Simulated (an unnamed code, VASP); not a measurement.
## One calculation of TiSi, two programs

```
CELL_PARAMETERS angstrom
3.79849 -0.01858 -0.01094
-0.01500 1.78043 2.12448
0.00267 -1.79994 2.14096
ATOMIC_POSITIONS crystal
Ti 0.02659 0.06377 0.07658
Si 0.47341 0.53773 0.52492
```

Change from the starting cell: all atoms moved at random, cell strained at random.

Alike in both runs: task single point; functional PBE; k mesh 10 × 14 × 14; occupations gaussian, width 0.1 eV; no spin polarisation.

|  | VASP | unnamed code |
| --- | --- | --- |
| version | VASP 6.6.1 | unnamed code |
| potentials or method | VASP PAW PBE potentials, release 64 (Ti_sv, Si) | scalar-relativistic, plane waves, PAW |
| plane-wave cutoff (eV) | 520 | 420 |
| valence electrons in the cell | 16 | 16 |

```csv
,VASP,unnamed code,unnamed code less VASP
gap on the k mesh at the Fermi level (eV),none,none,-
pressure (GPa),5.2,5.3,+0.08
largest component of the traceless stress (GPa),2.49,2.49,-0.001
rms of the force components (eV/Å),1.076,1.074,-0.0021
```

Atom by atom the forces differ by 0.002 eV/Å (rms over components). A gap of «none» marks a metal or a gap that the smearing closes.

Caveats: forces of over 1 eV/Å show positions far from the minimum, so gaps and moduli don't describe the material at rest.

Cost of the runs:

- unnamed code: 16 s of wall time on 1 thread (processor not recorded), started by `dft run input.yaml --threads 1 --pin off --max-ram 1331MiB --backend cpu --events-out ev --progress --plain --runs-dir out`.

Each run was timed once on a shared host, so it is rough. A run may also have computed things that aren't shown. The unnamed code was a development build.
